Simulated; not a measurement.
Response properties of TlBr (Fm-3m)

Conventional cell: a = 6.560 Å, b = 6.560 Å, c = 6.560 Å, α = 90.00°, β = 90.00°, γ = 90.00°. Tl (atom 1) is surrounded by 6 Br at 3.28 Å. Around Br (atom 2) lie 6 Tl at 3.28 Å.

The structure is one entry of a database and needn't be the stable phase. The program runs use the cell relaxed by PAW under their functional.

(1) What are its gap and electron mass? (PBEsol, all-electron LAPW, scalar-relativistic; a = 6.560 Å; k mesh 6×6×6, fixed occupations, basis error target 1 meV/atom)

(2) How stiff is it? (PBEsol, all-electron LAPW, scalar-relativistic; a = 6.560 Å; k mesh 6×6×6, strains of ±0.005, fixed occupations, basis error target 0.5 meV/atom)

(3) How does it vibrate? (PBEsol, all-electron LAPW, scalar-relativistic; a = 6.560 Å; k mesh 6×6×6, fixed occupations, basis error target 1 meV/atom; q mesh 2×2×2)

(4) How does it screen a field? (PBEsol, PAW on the program's default frozen-core files (fitted under PBE), scalar-relativistic; a = 6.560 Å; k mesh 6×6×6, fixed occupations, cutoff 420 eV)

(5) How much do local fields and the kernel change ε∞?

## Answers

(1) Kohn-Sham band edges (the gap between refined extrema, the direct gap on the fine mesh): gap = 1.84 eV, least direct gap = 1.84 eV, electron conductivity mass = 0.289 mₑ, ε∞ without local fields (PAW) = 6.01.

(2) Elastic moduli (Hill averages, relaxed ions; θ_D from sound speeds over directions): B = 21.0 GPa, G = 7.4 GPa, C11 = 48.6 GPa, C44 = 3.1 GPa, ν = 0.343, θ_D = 96.2 K.

(3) Harmonic phonons by finite displacements (no LO-TO term; negative means unstable): highest mode = 97.8 cm⁻¹, lowest at L = 34.4 cm⁻¹, lowest at X = 16.8 cm⁻¹, highest at Γ = 58.3 cm⁻¹.

(4) Dielectric response and Born charges by linear response (direction means): ε∞ = 5.37, largest |Z*| = 1.93 e, ε₀ = 18.7.

(5) From 6.01 (independent particles) to 5.37 (linear response), -11 %. The two sums use different k meshes, so a part of a few per cent can be the mesh's.

Caveats: no spin-orbit coupling on heavy atoms; two errors of opposite sign act on the gap: semilocal levels put it low, and leaving out spin-orbit coupling puts it high by tenths of an eV (band edges); a very soft zone-boundary mode, near an instability or sensitive to the mesh (phonons); frozen-core PAW files fitted under PBE, their cores solved anew for the functional of the run (field response); zone-boundary modes aren't tested (field response); field response not resolved by the mesh (field response); semilocal gaps are low, so ε∞ comes out large.

Timing: 6 of the runs behind this took 7.6 s to 1.8 min of wall time each (median 30 s), on one thread of various AMD EPYC, Arm Neoverse and Intel Xeon processors. Of these: PBEsol band structure (2 runs, 2 atoms), 20 to 40 s each; PBEsol elastic-constant run (2 atoms), 46 s; PBEsol phonon run (2 runs), 14 s to 1.8 min each. Launch command of the longest: `dft run input.yaml --threads 1 --pin off --max-ram 3072MiB --backend cpu --events-out ev --progress --plain --runs-dir out`. Each time covers all that its run computed. The hosts were shared, and the program was a development build.
